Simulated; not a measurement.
Here is a calculation.

The input input.yaml:

```yaml
crystal:
  lattice:
    - [3.54045614, 0.0, 0.0]
    - [0.0, 4.75547185, 0.0]
    - [0.0, 0.0, 8.39404235]
  atoms:
    - { symbol: Br, position: [0.5, 0.5, 0.33404214] }
    - { symbol: Br, position: [0.0, 0.0, 0.66595786] }
    - { symbol: Cr, position: [0.0, 0.5, 0.1212566], spin: 3.0 }
    - { symbol: Cr, position: [0.5, 0.0, 0.8787434], spin: 3.0 }
    - { symbol: S, position: [0.0, 0.0, 0.07049857] }
    - { symbol: S, position: [0.5, 0.5, 0.92950143] }
hamiltonian:
  xc: revpbe
  pseudopotentials: { kind: paw }
  dispersion: d4
magnetization:
  spin_polarized: true
kpoints:
  mp_grid: { grid: [8, 6, 3] }
scf:
  occupations: { method: fermi_dirac, width: 0.05 }
output:
  forces: true
  stress: true
  write_density: true
  write_potential: true
  elf: true
  volumetric_format: npy
relax:
  f_tol: 0.01
  max_steps: 40
  cell: { stress_tol: 0.05 }
```

Potentials or basis: built-in PAW.

Command:

```bash
$ dft run input.yaml --threads 2 --pin off --max-ram 5632MiB --backend cpu --events-out ev --progress --plain --runs-dir out
```

Q: What does it give for the space group after relaxing (to 0.05 Å)?

A: Pmmn (No. 59).

Q: Predict the relaxed cell.

A: a = 3.491 Å, b = 4.678 Å, c = 7.820 Å, α = 90.00°, β = 90.00°, γ = 90.00°.

Final structure:
```cif
data_structure
_symmetry_space_group_name_H-M 'P 1'
_symmetry_Int_Tables_number 1
_cell_length_a 3.4907
_cell_length_b 4.6776
_cell_length_c 7.8196
_cell_angle_alpha 90.000
_cell_angle_beta 90.000
_cell_angle_gamma 90.000
_cell_volume 127.68
loop_
_atom_site_label
_atom_site_type_symbol
_atom_site_fract_x
_atom_site_fract_y
_atom_site_fract_z
_atom_site_occupancy
Br1 Br 0.50000 0.50000 0.35658 1
Br2 Br 0.00000 0.00000 0.64342 1
Cr1 Cr 0.00000 0.50000 0.12866 1
Cr2 Cr 0.50000 0.00000 0.87134 1
S1 S 0.00000 0.00000 0.07674 1
S2 S 0.50000 0.50000 0.92326 1
```

Cost: the revPBE+D4 cell relaxation behind this (6 atoms in its input) took 46 s (wall time) on 2 threads of Intel Xeon 6975P-C (Granite Rapids), with a peak memory of 0.67 GiB. The host was shared, and the program was a development build.
